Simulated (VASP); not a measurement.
# CdO (Monteponite) (Fm-3m) in VASP: further runs, part 2 of 3

VASP 6.6.1. The steps go on from the part before.

**3. Relaxation of cell and atoms, optB88-vdW**

Input file INCAR:

```
SYSTEM = CdO
PREC = Accurate
ENCUT = 600
EDIFF = 1E-6
ISMEAR = -1
SIGMA = 0.05
LREAL = .False.
LASPH = .True.
NELM = 100
ALGO = Fast
ISIF = 3
LWAVE = .False.
LCHARG = .False.
GGA = BO
LUSE_VDW = .True.
AGGAC = 0.0
PARAM1 = 0.1833333333
PARAM2 = 0.22
IBRION = 2
NSW = 40
EDIFFG = -0.01
```

Input file KPOINTS:

```
regular mesh
0
Gamma
  10 10 10
  0 0 0
```

Input file POSCAR:

```
CdO
1.0
    0.0000000000      2.3495000000      2.3495000000
    2.3495000000      0.0000000000      2.3495000000
    2.3495000000      2.3495000000      0.0000000000
Cd O
1 1
Direct
    0.0000000000      0.0000000000      0.0000000000
    0.5000000000      0.5000000000      0.5000000000
```

Potentials or basis: VASP PAW PBE potentials, release 64 (Cd, O).

The run is started by

```
$ cat potpaw_PBE.64/Cd/POTCAR potpaw_PBE.64/O/POTCAR > POTCAR
$ mpirun -np 1 vasp_std > vasp.out
```

OUTCAR:

```text
SYSTEM = CdO
   PREC = Accurate
   ENCUT = 600
   EDIFF = 1E-6
   ISMEAR = -1
   LREAL = .False.
   LASPH = .True.
   NELM = 100
   ISIF = 3
   GGA = BO
   IBRION = 2
   NSW = 40
   EDIFFG = -0.01

 ion  position               nearest neighbor table
   1  0.000  0.000  0.000-   2 2.35   2 2.35   2 2.35   2 2.35   2 2.35   2 2.35
   2  0.500  0.500  0.500-   1 2.35   1 2.35   1 2.35   1 2.35   1 2.35   1 2.35

  LATTYP: Found a face centered cubic cell.
 ALAT       =     4.6990000000

  Lattice vectors:

 A1 = (   0.0000000000,   2.3495000000,   2.3495000000)
 A2 = (   2.3495000000,   0.0000000000,   2.3495000000)
 A3 = (   2.3495000000,   2.3495000000,   0.0000000000)

Analysis of symmetry for initial positions (statically):
=====================================================================
 Subroutine PRICEL returns:
 Original cell was already a primitive cell.

 Routine SETGRP: Setting up the symmetry group for a
 face centered cubic supercell.

 Subroutine GETGRP returns: Found 48 space group operations
 (whereof 48 operations were pure point group operations)
 out of a pool of 48 trial point group operations.

The static configuration has the point symmetry O_h .

Analysis of symmetry for dynamics (positions and initial velocities):
=====================================================================
 Subroutine PRICEL returns:
 Original cell was already a primitive cell.

 Routine SETGRP: Setting up the symmetry group for a
 face centered cubic supercell.

 Subroutine GETGRP returns: Found 48 space group operations
 (whereof 48 operations were pure point group operations)
 out of a pool of 48 trial point group operations.

The dynamic configuration has the point symmetry O_h .

 Subroutine INISYM returns: Found 48 space group operations
 (whereof 48 operations are pure point group operations),
 and found     1 'primitive' translations

----------------------------------------------------------------------------------------
[... 135 lines left out ...]

 number of electron      18.0000002 magnetization

 Free energy of the ion-electron system (eV)
  ---------------------------------------------------
  ext. energy  EPLUGINS =         0.00000000
  ---------------------------------------------------
  free energy    TOTEN  =        -3.02314758 eV

  energy without entropy =       -3.02260914  energy(sigma->0) =       -3.02287836

------------------------ aborting loop because EDIFF is reached ----------------------------------------

  FORCE on cell =-STRESS in cart. coord.  units (eV):
  Direction    XX          YY          ZZ          XY          YZ          ZX
  --------------------------------------------------------------------------------------
  -------------------------------------------------------------------------------------
  Total        0.8866587      0.8866587      0.8866587      0.0000000      0.0000000      0.0000000
  in kB       54.7659595     54.7659595     54.7659595      0.0000000      0.0000000      0.0000000
  external PRESSURE =      54.7659595 kB  Pullay stress =       0.0000000 kB
[... 63 lines left out ...]
--------------------------------------- Ionic step        3  -------------------------------------------

 number of electron      17.9999995 magnetization

 Free energy of the ion-electron system (eV)
  ---------------------------------------------------
  ext. energy  EPLUGINS =         0.00000000
  ---------------------------------------------------
  free energy    TOTEN  =        -3.03944023 eV

  energy without entropy =       -3.03889057  energy(sigma->0) =       -3.03916540

 E-fermi :   1.6532     XC(G=0): -11.5880

 val. band max:        1.4826521444   @ k =   0.5000   0.0000   0.0000
 cond. band min:       2.0744340089   @ k =   0.1000   0.0000   0.0000
 fundamental gap:      0.5917818645
 Fermi energy:         1.6532140101

 k-point     1 :       0.0000    0.0000    0.0000
  band No.  band energies     occupation
      1     -15.5099      2.00000
      2      -5.1901      2.00000
      3      -5.1901      2.00000
      4      -5.1901      2.00000
      5      -4.9022      2.00000
      6      -4.9022      2.00000
      7       0.3020      2.00000
      8       0.3020      2.00000
      9       0.3020      2.00000
     10       1.0392      1.99999
     11      16.7358      0.00000
     12      18.4002      0.00000
     13      18.4002      0.00000
[... 354 lines left out ...]
  band No.  band energies     occupation
      1     -14.9567      2.00000
      2      -5.5034      2.00000
      3      -5.1951      2.00000
      4      -4.9092      2.00000
      5      -4.7599      2.00000
      6      -4.6497      2.00000
      7      -1.8206      2.00000
      8      -0.2299      2.00000
      9      -0.1547      2.00000
     10       5.7304      0.00000
     11      10.1350      0.00000
     12      12.3933      0.00000
     13      14.4527      0.00000

 [... further k-points ...]

------------------------ aborting loop because EDIFF is reached ----------------------------------------

  FORCE on cell =-STRESS in cart. coord.  units (eV):
  Direction    XX          YY          ZZ          XY          YZ          ZX
  --------------------------------------------------------------------------------------
  -------------------------------------------------------------------------------------
  Total        0.0001198      0.0001198      0.0001198     -0.0000000      0.0000000     -0.0000000
  in kB        0.0071277      0.0071277      0.0071277     -0.0000000      0.0000000     -0.0000000
  external PRESSURE =       0.0071277 kB  Pullay stress =       0.0000000 kB
[... 21 lines left out ...]
  energy  without entropy=       -3.0388905731  energy(sigma->0) =       -3.03916540

Total vdW correction in eV:      3.6234645

 reached required accuracy - stopping structural energy minimisation
```

OSZICAR:

```text
N       E                     dE             d eps       ncg     rms          rms(c)
DAV:   1     0.137637789598E+03    0.13764E+03   -0.11676E+04  1254   0.161E+03
[... 25 lines left out ...]
DAV:   1    -0.315943055296E+01   -0.12745E+00   -0.25386E+00  1252   0.227E+01    0.244E+00
RMM:   2    -0.305011511956E+01    0.10932E+00   -0.27027E-01  1222   0.633E+00    0.811E-01
RMM:   3    -0.304082500815E+01    0.92901E-02   -0.24871E-02  1222   0.160E+00    0.618E-01
RMM:   4    -0.303965209043E+01    0.11729E-02   -0.19683E-03  1222   0.399E-01    0.346E-01
RMM:   5    -0.303943908073E+01    0.21301E-03   -0.34441E-04  1222   0.240E-01    0.365E-02
RMM:   6    -0.303943810885E+01    0.97188E-06   -0.37627E-05  1221   0.715E-02    0.171E-02
RMM:   7    -0.303944030050E+01   -0.21916E-05   -0.60357E-06  1112   0.319E-02    0.481E-03
RMM:   8    -0.303944022990E+01    0.70607E-07   -0.67838E-07   757   0.845E-03
   3 F= -.30394402E+01 E0= -.30391654E+01  d E =-.162926E-01
```

CONTCAR:

```text
CdO
   1.00000000000000
     0.0000000000000000    2.3790211193402517    2.3790211193402517
     2.3790211193402517    0.0000000000000000    2.3790211193402517
     2.3790211193402517    2.3790211193402517    0.0000000000000000
  Cd              O
     1     1
Direct
     0.0000000000000000    0.0000000000000000    0.0000000000000000
     0.5000000000000000    0.5000000000000000    0.5000000000000000

  0.00000000E+00  0.00000000E+00  0.00000000E+00
  0.00000000E+00  0.00000000E+00  0.00000000E+00
```

Wall time 2.9 min (1 thread of Intel Xeon Platinum 8375C at 2.90GHz (Ice Lake), shared host); peak memory 0.34 GiB.

Results:

| Property | Result |
| --- | --- |
| Free energy | -3.0394 eV |
| Relaxed volume | 13.46 Å³/atom |
| Relaxed cell | a = 3.364 Å, b = 3.364 Å, c = 3.364 Å, α = 60.00°, β = 60.00°, γ = 60.00° |
| Space group after relaxing (to 0.05 Å) | Fm-3m (No. 225) |
| Energy gained by relaxing | 8.1 meV/atom |
| Ionic steps | 3 |
| Pressure after relaxing | 0.0 GPa |
| Band gap on the k mesh | none (metal or under the smearing width) |

The path:
```tsv
step	energy change (eV)	largest force (eV/Å)	pressure (GPa)	volume (Å³)
1	0.0000	0.0000	5.48	25.94
2	-0.0088	0.0000	-3.27	27.64
3	-0.0163	0.0000	0.00	26.93
```

Final structure:
```
Cd O
1.0
     0.00000    2.37902    2.37902
     2.37902    0.00000    2.37902
     2.37902    2.37902    0.00000
Cd O
1 1
Direct
  0.00000 0.00000 0.00000
  0.50000 0.50000 0.50000
```

Caveat: the PAW data sets were made with another functional, which shifts forces and pressure a little; this crystal is a semiconductor, whose small gap the functional closes, so the metal is an error of the method. Zero-point motion and thermal expansion aren't in these numbers.

**4. Relaxation of cell and atoms, BEEF-vdW**

Input file INCAR:

```
PREC = Accurate
ENCUT = 600
EDIFF = 1E-6
ISMEAR = -1
SIGMA = 0.05
LREAL = False
LASPH = True
NELM = 60
ALGO = Fast
ISIF = 3
LWAVE = False
LCHARG = False
GGA = BF
LUSE_VDW = True
ZAB_VDW = -1.8867
IBRION = 2
NSW = 60
EDIFFG = -0.01
```

Input file KPOINTS:

```
regular mesh
0
Gamma
  10 10 10
```

POSCAR is that of step 3.

Potentials or basis: VASP PAW PBE potentials, release 64 (Cd, O).

The run is started by

```
$ cat potpaw_PBE.64/Cd/POTCAR potpaw_PBE.64/O/POTCAR > POTCAR
$ mpirun -np 1 vasp_std > vasp.out
```

OUTCAR:

```text
PREC = Accurate
   ENCUT = 600
   EDIFF = 1E-6
   ISMEAR = -1
   LREAL = False
   LASPH = True
   NELM = 60
   ISIF = 3
   GGA = BF
   IBRION = 2
   NSW = 60
   EDIFFG = -0.01

 ion  position               nearest neighbor table
   1  0.000  0.000  0.000-   2 2.35   2 2.35   2 2.35   2 2.35   2 2.35   2 2.35
   2  0.500  0.500  0.500-   1 2.35   1 2.35   1 2.35   1 2.35   1 2.35   1 2.35

  LATTYP: Found a face centered cubic cell.
 ALAT       =     4.6990000000

  Lattice vectors:

 A1 = (   0.0000000000,   2.3495000000,   2.3495000000)
 A2 = (   2.3495000000,   0.0000000000,   2.3495000000)
 A3 = (   2.3495000000,   2.3495000000,   0.0000000000)

Analysis of symmetry for initial positions (statically):
=====================================================================
 Subroutine PRICEL returns:
[... 271 lines left out ...]
      1     -15.7487      2.00000
      2      -5.6642      2.00000
      3      -5.6642      2.00000
      4      -5.6642      2.00000
      5      -5.3980      2.00000
      6      -5.3980      2.00000
      7       0.1494      2.00000
      8       0.1494      2.00000
      9       0.1494      2.00000
     10       0.7559      1.99998
     11      16.5027      0.00000
     12      17.9588      0.00000
     13      17.9588      0.00000
[... 354 lines left out ...]
  band No.  band energies     occupation
      1     -15.2641      2.00000
      2      -5.9310      2.00000
      3      -5.5906      2.00000
      4      -5.3957      2.00000
      5      -5.2752      2.00000
      6      -5.1833      2.00000
      7      -1.9897      2.00000
      8      -0.3936      2.00000
      9      -0.3099      2.00000
     10       5.3933      0.00000
     11       9.8205      0.00000
     12      12.0392      0.00000
     13      14.0470      0.00000

 [... further k-points ...]

------------------------ aborting loop because EDIFF is reached ----------------------------------------

  FORCE on cell =-STRESS in cart. coord.  units (eV):
  Direction    XX          YY          ZZ          XY          YZ          ZX
  --------------------------------------------------------------------------------------
  -------------------------------------------------------------------------------------
  Total        0.0012347      0.0012347      0.0012347      0.0000000      0.0000000      0.0000000
  in kB        0.0711218      0.0711218      0.0711218      0.0000000      0.0000000      0.0000000
  external PRESSURE =       0.0711218 kB  Pullay stress =       0.0000000 kB
[... 21 lines left out ...]
  energy  without entropy=       -3.0090451130  energy(sigma->0) =       -3.00932572

Total vdW correction in eV:      3.4427112

 reached required accuracy - stopping structural energy minimisation
```

Wall time 3 min (1 thread of Intel Xeon Platinum 8375C at 2.90GHz (Ice Lake), shared host); peak memory 0.33 GiB.

Results:

```
Free energy                            : -3.0096 eV
Relaxed volume                         : 13.91 Å³/atom
Relaxed cell                           : a = 3.401 Å, b = 3.401 Å, c = 3.401 Å, α = 60.00°, β = 60.00°, γ = 60.00°
Space group after relaxing (to 0.05 Å) : Fm-3m (No. 225)
Energy gained by relaxing              : 26.8 meV/atom
Ionic steps                            : 3
Pressure after relaxing                : 0.0 GPa
Band gap on the k mesh                 : none (metal or under the smearing width)
```

Step by step:
```csv
step,energy change (eV),largest force (eV/Å),pressure (GPa),volume (Å³)
1,0.0000,0.0000,9.80,25.94
2,-0.0354,0.0000,-4.53,29.03
3,-0.0535,0.0000,0.01,27.81
```

Final structure:
```cif
data_structure
_symmetry_space_group_name_H-M 'P 1'
_symmetry_Int_Tables_number 1
_cell_length_a 3.4009
_cell_length_b 3.4009
_cell_length_c 3.4009
_cell_angle_alpha 60.000
_cell_angle_beta 60.000
_cell_angle_gamma 60.000
_cell_volume 27.81
loop_
_atom_site_label
_atom_site_type_symbol
_atom_site_fract_x
_atom_site_fract_y
_atom_site_fract_z
_atom_site_occupancy
Cd1 Cd 0.00000 0.00000 0.00000 1
O1 O 0.50000 0.50000 0.50000 1
```

Caveat: the PAW data sets were made with another functional, which shifts forces and pressure a little; this crystal is a semiconductor, whose small gap the functional closes, so the metal is an error of the method. Zero-point motion and thermal expansion aren't in these numbers.

[end of part 2 of 3]
